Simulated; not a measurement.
Runs of the program on NiO2. Symmetry: P-3m1, No. 164, trigonal system. Conventional cell: a = 2.799 Å, b = 2.799 Å, c = 4.618 Å, α = 90.00°, β = 90.00°, γ = 120.00°. Around Ni (site symmetry -3m) lie 6 O at 1.88 Å. O (site symmetry 3m) has 3 Ni at 1.88 Å as nearest neighbours. The cell comes from a database or a generator and needn't be the stable form of this composition.

```csv
task,level,potentials or basis,spin,U,cell,k mesh,cutoff (eV),smearing,points for each segment of the path,double counting,hubbard projectors,other keys,gap on the mesh (eV),pressure (GPa),moment (μB),largest force (eV/Å)
phonons,PBE+D4,NC,"collinear, random start",-,volume scaled by 1.25,7 × 7 × 4,1400,gaussian 0.01 eV,-,-,-,-,0.68,-,0.00,-
band structure,r2SCAN+U,built-in PAW,"collinear, ferromagnetic start",Ni d U = 5.0 eV,"atoms moved at random, drawn with an rms of 0.1 Å",8 × 8 × 5,450,tetrahedron,14,fll,ortho-atomic (the default),basis.ecutwfc = 33.1 Ry; hamiltonian.xc = r2scan; …,0.26,2.7,0.00,1.94
single point,PBE,built-in PAW,"collinear, ferromagnetic start",-,as given,11 × 11 × 6,420,fermi-dirac 0.05 eV,-,-,-,-,0.96,(b),0.00,0.04
single point,LDA+U,built-in PAW,"collinear, ferromagnetic start",Ni d U = 4.5 eV,as given,11 × 11 × 6,420,cold 0.01 eV,-,fll (the default),ortho-atomic (the default),basis.ecutrho_ratio = 4; scf.initial_density.chi_scale = 0.3,1.31,(a),0.00,0.72
```

Task: Estimate the missing entries.

Result: (a) -10.7; (b) 2.9.

Caveats: odd divisions of the mesh miss points on the zone boundary, where band edges often lie, so the gap on the mesh can be too wide (some runs); the starting moments weren't kept (some runs); the magnetic or orbital state may not be the lowest (some runs); the PAW data sets come from PBE, with cores solved anew for the run's functional, which leaves a small shift of forces and pressure (some runs); the gap is small at this level, which inflates the dielectric constant (some runs); with tetrahedron occupations forces and stress needn't match the slope of the energy (some runs); the cutoff lies under the one recommended for these potentials (some runs).

A k mesh can miss the band edges.

Wall times: PBE single point (3 atoms), 6.4 s on one thread; LDA+U single point (3 atoms), 17 s on 2 threads; r2SCAN+U band structure (3 atoms), 3.2 min on 2 threads; PBE+D4 phonon run, 3.4 min on 2 threads. They ran on various Arm Neoverse and Intel Xeon processors. Launch command of the longest: `dft run input.yaml --threads 2 --pin off --max-ram 5120MiB --backend cpu --events-out ev --progress --plain --runs-dir out`. Each time covers all that its run computed. The hosts were shared with other jobs. The program was a development build.
